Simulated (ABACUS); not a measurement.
# TePd: equation of state with PBEsol

The system is TePd.

```
CELL_PARAMETERS angstrom
4.15210 0.00000 0.00000
-2.07605 3.59582 0.00000
0.00000 0.00000 5.67190
ATOMIC_POSITIONS crystal
Te 0.66667 0.33333 0.75000
Te 0.33333 0.66667 0.25000
Pd 0.00000 0.00000 0.50000
Pd 0.00000 0.00000 0.00000
```

- Program: ABACUS 3.10.1
- Task: equation of state
- Functional: PBEsol
- Potentials or basis: PseudoDojo NC SR 0.4.1 PBEsol standard
- Cutoff: 1129 eV
- Density cutoff: 4517 eV
- Basis: plane waves
- k mesh: 7 × 7 × 5
- Occupations: fermi-dirac, width 0.05 eV
- Spin: no spin polarisation

* Equilibrium volume: 21.11 Å³/atom
* Bulk modulus at fixed shape and positions: 116 GPa
* Pressure derivative of the bulk modulus: 5.1

Energy against volume, from the lowest point:
```csv
volume (Å³/atom),energy (meV/atom)
19.900,28.44
20.324,11.51
20.747,2.32
21.171,0.00
21.594,3.74
22.018,12.84
22.441,26.68
```

All runs of the series together: 5.9 min on 4 threads of Intel(R) Xeon(R) Platinum 8259CL CPU @ 2.50GHz (Skylake/Cascade Lake), with other jobs on the host.

Caveat: this set's palladium file may shift the pressure by some GPa; the cell was scaled at fixed shape and fractional positions, which overstates the stiffness of a crystal with free parameters, most of all of layers and chains. The run has no spin-orbit coupling, so splittings on Te are missing.
